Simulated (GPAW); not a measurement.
Ni3Pt:

```
Pt Ni
1.0
     3.62457    0.00000    0.00000
     0.00000    3.62457    0.00000
     0.00000    0.00000    3.62457
Pt Ni
1 3
Direct
  0.00000 0.00000 0.00000
  0.50000 0.50000 0.00000
  0.00000 0.50000 0.50000
  0.50000 0.00000 0.50000
```

The cell comes from a database or a generator and needn't be the stable form of this composition.

Base run:

```yaml
Program: GPAW 26.7.0
Functional: PBEsol
Potentials_or_basis: PAW data sets generated in the run's folder for this functional
Cutoff: 600 eV
Basis: pw
k_mesh: 6 × 6 × 6
Occupations: fermi-dirac, width 0.05 eV
Spin: collinear spin, ferromagnetic start
Starting_moments: "[0.0, 1.0, 1.0, 1.0] μB"
Hubbard_terms: Ni d U = 2 eV
```

Its results: pressure -2.8 GPa; net moment 2.89 μB per cell; site moments Pt +0.36; Ni +0.90 μB.

Question: The run is repeated on the same cell with these changes: hubbard terms from Ni d U = 2 eV to Ni d U = 8 eV. What comes out?

Answer: Pressure 14.6 GPa; net moment 3.04 μB per cell; site moments Pt -0.05; Ni +1.01 μB.

Caveats: the stock nickel data set gives pressures a few GPa off other programs; the U is typed as a test and isn't derived for this compound.

Not every run made on this cell is shown here.

Of two timed runs behind this (PBEsol+U band structure; inputs of 4 atoms), the shorter needed 2.5 min of wall time and the longer 2.8 min, on one thread of AMD EPYC 9R45 (Zen 5). The hosts were shared with other jobs.
